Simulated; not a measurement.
Crystal: In2Au.

```
Au In
1.0
     0.00000    3.25100    3.25100
     3.25100    0.00000    3.25100
     3.25100    3.25100    0.00000
Au In
1 2
Direct
  0.00000 0.00000 0.00000
  0.75000 0.75000 0.75000
  0.25000 0.25000 0.25000
```

| Quantity | Value |
| --- | --- |
| Program | unnamed code |
| Task | relaxation of cell and atoms |
| Functional | PBEsol |
| Dispersion | D3(BJ) |
| Potentials or basis | built-in PAW |
| Cutoff | 420 eV (not typed: the program's choice for these potentials) |
| k mesh | 7 × 7 × 7 |
| Occupations | fermi-dirac, width 0.05 eV |
| Spin | no spin polarisation |

At the start: volume 22.91 Å³/atom.

Q: How do energy, volume and symmetry change on relaxing?

A: It ends after 5 steps and the volume is 22.40 Å³/atom (-2.2 %); space group Fm-3m (No. 225, to 0.05 Å).

The path:
```csv
step,energy change (eV),largest force (eV/Å),volume (Å³)
1,0.0000,0.0000,68.72
2,-0.0044,0.0000,66.17
3,-0.0081,0.0000,67.29
4,-0.0081,0.0000,67.21
5,-0.0076,0.0000,67.21
```

Final structure:
```
CELL_PARAMETERS angstrom
0.00000 3.22705 3.22705
3.22705 0.00000 3.22705
3.22705 3.22705 0.00000
ATOMIC_POSITIONS crystal
Au 0.00000 0.00000 0.00000
In 0.75000 0.75000 0.75000
In 0.25000 0.25000 0.25000
```

Caveat: the plane-wave basis is chosen anew once the cell has moved, so the energies of steps on either side of that aren't comparable; pairwise dispersion overbinds metals, which lowers pressure and volume; the PAW data sets come from PBE, with cores solved anew for the run's functional, which leaves a small shift of forces and pressure.

Run time: the PBEsol+D3(BJ) cell relaxation behind this (3 atoms in its input) took 5.2 s of wall time on 2 threads of Arm Neoverse V2, with a peak memory of 0.37 GiB. The command was `dft run input.yaml --threads 2 --pin off --max-ram 5632MiB --backend cpu --events-out ev --progress --plain --runs-dir out`. The host was shared, and the program was a development build.
